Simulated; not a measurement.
A run of the program is set up as follows.

The input input.yaml:

```yaml
crystal:
  lattice:
    - [0.0, 2.535, 2.535]
    - [2.535, 0.0, 2.535]
    - [2.535, 2.535, 0.0]
  atoms:
    - { symbol: Se, position: [0.75, 0.75, 0.75] }
    - { symbol: Be, position: [0.0, 0.0, 0.0] }
hamiltonian:
  xc: pbe
  pseudopotentials: { kind: paw }
kpoints:
  mp_grid: { grid: [9, 9, 9] }
  band_path:
    path:
      - [[0.0, 0.0, 0.0], [0.5, 0.0, 0.5], [0.5, 0.25, 0.75], [0.375, 0.375, 0.75], [0.0, 0.0, 0.0], [0.5, 0.5, 0.5], [0.625, 0.25, 0.625], [0.5, 0.25, 0.75], [0.5, 0.5, 0.5], [0.375, 0.375, 0.75]]
      - [[0.625, 0.25, 0.625], [0.5, 0.0, 0.5]]
    npoints: 14
scf:
  occupations: { method: fermi_dirac, width: 0.05 }
  n_extra_bands: 6
output:
  forces: true
  stress: true
  eigenvalues: true
  fatbands: false
  write_density: true
  write_potential: true
  elf: true
  volumetric_format: npy
```

Potentials or basis: built-in PAW.

The run is started by

```bash
$ dft run input.yaml --threads 2 --pin off --max-ram 5632MiB --backend cpu --events-out ev --progress --plain --runs-dir out
```

Q: Estimate the pressure.

A: 5.4 GPa.

Q: Predict the band gap along the path.

A: 2.54 eV, indirect (least direct gap 4.69 eV).

Q: Estimate the band gap on the k mesh.

A: 2.62 eV, indirect (least direct gap 4.69 eV).

Levels at the corners of the path, in eV from the valence-band top:
```
point  band 7  band 8  band 9  band 10  band 11  band 12
    Γ    0.00    0.00    0.00     4.69     5.01     5.01
    X   -5.30   -2.81   -2.81     2.54     4.19    12.08
    W   -4.58   -4.04   -3.50     6.20     7.29     7.39
    K   -4.86   -4.26   -2.35     3.72     6.91     9.94
    Γ    0.00    0.00    0.00     4.69     5.01     5.01
    L   -5.99   -1.14   -1.14     4.50     5.99     5.99
    U   -4.86   -4.26   -2.35     3.72     6.91     9.94
    W   -4.58   -4.04   -3.50     6.20     7.29     7.39
    L   -5.99   -1.14   -1.14     4.50     5.99     5.99
    K   -4.86   -4.26   -2.35     3.72     6.91     9.94
    U   -4.86   -4.26   -2.35     3.72     6.91     9.94
    X   -5.30   -2.81   -2.81     2.54     4.19    12.08
```

Caveat: the k mesh misses the band edges, so the gap on the mesh is wider than the one along the path.

Timing: the PBE band structure behind this (2 atoms in its input) took 2.1 s (wall time) on 2 threads of Arm Neoverse V2, with a peak memory of 0.3 GiB. The host was shared, and the program was a development build.
